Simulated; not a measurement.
Input and command of a plane-wave DFT calculation:

```yaml
crystal:
  lattice:
    - [2.9789705292, 0.0, 0.0]
    - [0.0, 4.8053027758, 0.0]
    - [0.0, 0.0, 32.1990943692]
  atoms:
    - { symbol: O, position: [0.5, 0.0, 0.2329258057] }
    - { symbol: Ti, position: [0.0, 0.2661701767, 0.2596332252] }
    - { symbol: Ti, position: [0.5, 0.7338298233, 0.2863406446] }
    - { symbol: O, position: [0.0, 0.0, 0.313048064] }
    - { symbol: Ti, position: [0.5, 0.2661701767, 0.3397554834] }
    - { symbol: Ti, position: [0.0, 0.7338298233, 0.3664629029] }
    - { symbol: O, position: [0.5, 0.0, 0.3931703223] }
    - { symbol: Ti, position: [0.0, 0.2661701767, 0.4198777417] }
    - { symbol: Ti, position: [0.5, 0.7338298233, 0.4465851611] }
    - { symbol: O, position: [0.0, 0.0, 0.4732925806] }
    - { symbol: Ti, position: [0.5, 0.2661701767, 0.5] }
    - { symbol: Ti, position: [0.0, 0.7338298233, 0.5267074194] }
    - { symbol: O, position: [0.5, 0.0, 0.5534148389] }
    - { symbol: Ti, position: [0.0, 0.2661701767, 0.5801222583] }
    - { symbol: Ti, position: [0.5, 0.7338298233, 0.6068296777] }
    - { symbol: O, position: [0.0, 0.0, 0.6335370971] }
    - { symbol: Ti, position: [0.5, 0.2661701767, 0.6602445166] }
    - { symbol: Ti, position: [0.0, 0.7338298233, 0.686951936] }
    - { symbol: O, position: [0.5, 0.0, 0.7136593554] }
    - { symbol: Ti, position: [0.0, 0.2661701767, 0.7403667748] }
    - { symbol: Ti, position: [0.5, 0.7338298233, 0.7670741943] }
basis:
  ecutwfc: 420
kpoints:
  mp_grid: { grid: [12, 7, 1] }
hamiltonian:
  xc: pbe
scf:
  occupations: { method: gaussian, width: 0.1 }
output:
  forces: true
  stress: true
  eigenvalues: true
  write_density: true
  write_potential: true
  elf: true
  volumetric_format: npy
efield:
  axis: 3
  dipole_correction: true
  ramp_width: 0.04
```

```bash
dft run input.yaml --threads 2 --pin off --max-ram 5120MiB --backend cpu --events-out ev --progress --plain --runs-dir out
```

Processor: Intel(R) Xeon(R) Platinum 8375C CPU @ 2.90GHz (Ice Lake), 2 threads, on a host shared with other jobs.

Task: How long does it run, and how much memory does it take?

Result: About 110 s on 2 threads of Intel(R) Xeon(R) Platinum 8375C CPU @ 2.90GHz (Ice Lake), on a shared host, peak memory 1.7 GiB. It solves 126 bands at 28 k points (the mesh reduced by symmetry) with about 8923 plane waves, in 12 SCF iterations.
